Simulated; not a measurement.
Al₂O₃: energy along a strain

Al₂O₃, R-3c, a = 4.809 Å, c = 13.123 Å. The program: PBE, PAW, 420 eV, Γ-centred 6×6×6 mesh on 10 atoms, Gaussian smearing 0.05 eV; no spin polarisation. Cell vectors (Å): 2.404 1.388 4.374; -2.404 1.388 4.374; 0.000 -2.776 4.374. The cell is strained by x per cent times the pattern (0 0 0 1 0 0) in the order xx yy zz yz xz xy (engineering shears), with fractional coordinates held. y is the free energy over the start, V0 = 8.760 Å³/atom. Points with a strain past 8.5 % were computed too (3) and aren't used here.

```tsv
x (%)	y (meV/atom)
-7.50	?
-5.00	9.97
-2.50	2.47
0.00	0.00
2.50	2.45
5.00	9.86
7.50	22.21
```

**Question.** Fit y = c2 x² + c3 x³ to the other rows, get the stiffness along the pattern, and predict the missing energy.

**Answer.** Least squares on the rows shown. y = 0.39689 x² − 0.00029803 x³. The clamped-ion stiffness p·C·p = 2 × 3.969 eV × 160.2 / 8.760 Å³ = 145 GPa, which is C44 in these axes. At x = -7.50 the fit asked for gives 22.45 meV/atom. The run gave 22.62 meV/atom, so the fit is 0.17 meV/atom too low, 0.75 % of the span of the series, against an rms of 0.02 meV/atom on the fitted rows. The row lies outside the fitted range. With a term in x⁴ added, a fit to the same known rows predicts 22.60 meV/atom, so most of the miss is curvature that the known rows already hold.

The energy rises almost parabolically with shear, but at each strain magnitude the negative side costs slightly more. Trigonal symmetry allows this: the two signs of yz shear are not equivalent in corundum, so a cubic term survives. The stiffness itself reflects the dense network of strongly ionic, partly covalent Al–O bonds. With fractional coordinates held, the shear must stretch some of these bonds and compress others, and the steep short-range repulsion probably supplies the slight hardening at larger strain.

The 145 GPa lies close to the measured C44 of corundum, but the agreement is probably partly fortuitous. Internal displacements of Al and O couple linearly to this shear and would lower the stiffness if allowed to relax, whereas PBE tends to make oxides somewhat too soft; the two errors oppose each other. The smooth curve supports a well-defined elastic response to this homogeneous shear, but says nothing about the barrier to slip or twinning, which involves atomic shuffles.

Run times: 10 of the runs behind this (PBE single point; inputs of 10 atoms) took 2.5 to 3.7 s of wall time each (median 2.7 s), on 2 threads of Arm Neoverse V2 or Intel Xeon 6975P-C (Granite Rapids). Launch command: `dft run input.yaml --threads 2 --pin off --max-ram 5120MiB --backend cpu --events-out ev --progress --plain --runs-dir out`. The hosts were shared with other jobs. The program was a development build.
